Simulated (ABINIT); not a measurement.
Runs of ABINIT 10.8.3 (patched build) on Ta2C. The structure is trigonal, space group P-3m1 (No. 164). The conventional cell has a = 3.106 Å, b = 3.106 Å, c = 4.946 Å, α = 90.00°, β = 90.00°, γ = 120.00°. Ta (site symmetry 3m) has 3 C at 2.18 Å as nearest neighbours. C (site symmetry -3m) has 6 Ta at 2.18 Å as nearest neighbours. 

| task | level | potentials or basis | cell | k mesh | cutoff (eV) | cell freedom (optcell) | cutoff smearing ecutsm (Ha) | optimiser (ionmov) | force stop (Ha/bohr) | fine-grid cutoff | gap on the mesh (eV) | pressure (GPa) | relaxed volume (Å³/atom) | largest force (eV/Å) |
| --- | --- | --- | --- | --- | --- | --- | --- | --- | --- | --- | --- | --- | --- | --- |
| relaxation of cell and atoms | PBE+D3 | JTH PAW PBE v2.0 | relaxed | 10 × 10 × 6 | 517 | 2 | 0.5 | 2 | 5e-05 | 1034.03 eV | none | 0.0 | 13.67 | - |
| single point | PBEsol | PseudoDojo NC SR PBEsol v0.4 stringent | as given | 8 × 8 × 5 | 1796 | - | - | - | - | - | none | -3.4 | - | 0.07 |
| single point | PBEsol | JTH PAW PBE v2.0 | as given | 8 × 8 × 5 | 517 | - | - | - | - | 1034.03 eV | none | -2.9 | - | 0.10 |
| single point | PBEsol | PseudoDojo NC SR PBEsol v0.4.1 standard | as given | 8 × 8 × 5 | 1116 | - | - | - | - | - | none | -3.0 | - | (b) |
| relaxation of cell and atoms | PBE+D3(BJ) | JTH PAW PBE v2.0 | relaxed | 10 × 10 × 6 | 517 | 2 | 0.5 | 2 | 5e-05 | 1034.03 eV | none | 0.0 | 13.64 | - |
| relaxation of cell and atoms | PBE | JTH PAW PBE v2.0 | relaxed | 10 × 10 × 6 | 517 | 2 | 0.5 | 2 | 5e-05 | 1034.03 eV | none | 0.0 | (a) | - |

Alike in all rows: no spin polarisation; smearing fermi-dirac 0.05 eV.

**Question.** Estimate the missing entries.

**Answer.** (a) 13.97; (b) 0.06.

Caveats: pairwise dispersion overbinds metals, which lowers pressure and volume (some runs); the PAW data sets were made with another functional, which shifts forces and pressure a little (some runs).

A k mesh can miss the band edges, and the runs leave out spin-orbit coupling on Ta.

A gap of «none» marks a metal or a gap under the smearing width.

The runs don't all hold the same shells in valence.

Wall times with 3 atoms in the input: PBEsol single point (3 runs), 70 s to 16 min each; PBE+D3 cell relaxation, 5.5 min; PBE cell relaxation, 5.6 min; PBE+D3(BJ) cell relaxation, 6.5 min. They ran on one thread of Arm Neoverse V1 or Intel Xeon Platinum 8259CL (Skylake/Cascade Lake). Launch command: `abinit run.abi > log 2>&1`. The times give a sense of scale, and aren't a controlled comparison. The hosts were shared with other jobs, which can slow a run.
